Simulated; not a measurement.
Method: DFT PBE, scalar-relativistic, plane waves, PAW. Settings: cutoff 420 eV, Γ-centred meshes spaced at most about 0.3 Å⁻¹, and about 0.25 Å⁻¹ or finer for metals (2π included), Gaussian smearing. No spin polarisation.

These are static total energies at zero pressure.

Question: Order these relaxed structures of GeP3 by energy, lowest first, with the energy over the lowest of them.
A.

```
Ge P
1.0
     4.61560   -5.54652    0.00000
     4.61560    5.54652    0.00000
     0.00000    0.00000    4.10044
Ge P
2 6
Cartesian
  4.6156 -1.7390 1.0251
  4.6156 1.7390 3.0753
  4.6156 3.3543 1.0251
  4.6156 -3.3543 3.0753
  5.7278 -3.9328 1.0251
  3.5034 3.9328 3.0753
  5.7278 3.9328 3.0753
  3.5034 -3.9328 1.0251
```

B.

```
Ge P
1.0
     2.37873   -4.44285    0.00000
     2.37873    4.44285    0.00000
     0.00000    0.00000    3.23227
Ge P
1 3
Direct
  0.00000 0.00000 0.50000
  0.71027 0.28973 0.50000
  0.28973 0.71027 0.50000
  0.50000 0.50000 0.00000
```

C.

```
Ge P
1.0
     0.00000    3.13664    3.13664
     3.13664    0.00000    3.13664
     3.13664    3.13664    0.00000
Ge P
1 3
Direct
  0.00000 0.00000 0.00000
  0.50000 0.50000 0.50000
  0.25000 0.25000 0.25000
  0.75000 0.75000 0.75000
```

Answer: B (0 meV/atom), A (27 meV/atom), C (207 meV/atom). Forms: B Cmmm; A Cmcm; C BiF3 (D0_3) type, Fm-3m. Counting P atoms around Ge (those within 1.25 times the shortest such distance or 1.15 times the sum of covalent radii; a plus sign parts nearer from farther groups; the shortest distance is added where it exceeds 1.18 times the sum of covalent radii): B has Ge 2+8; A has Ge 4; C has Ge 8+6 from 2.7 Å. A holds P–P chains (shortest 2.22 Å) (bonds between like non-metal atoms; other contacts aren't counted). All come from invented guesses. The lowest form computed isn't among them: it has space group R-3m (No. 166), 18.4 Å³/atom, is reached from a cell as deposited in COD and lies 0.40 eV/atom below the best shown. Even the lowest of the cells shown lies +0.39 eV/atom against the elements.

For metals, differences of a few meV/atom aren't resolved. No dispersion correction is applied, so the spacing and binding between layers, chains or molecules are poorly described (Cmcm), and this can change margins and order among such cells. In Cmmm, Fm-3m an odd number of electrons in the primitive cell allows no gap without spin; a larger cell or a magnetic state could open one. Cells relaxed within their symmetry can be saddle points. Some types were kept out of the candidates beforehand, so the set may lack a known form.
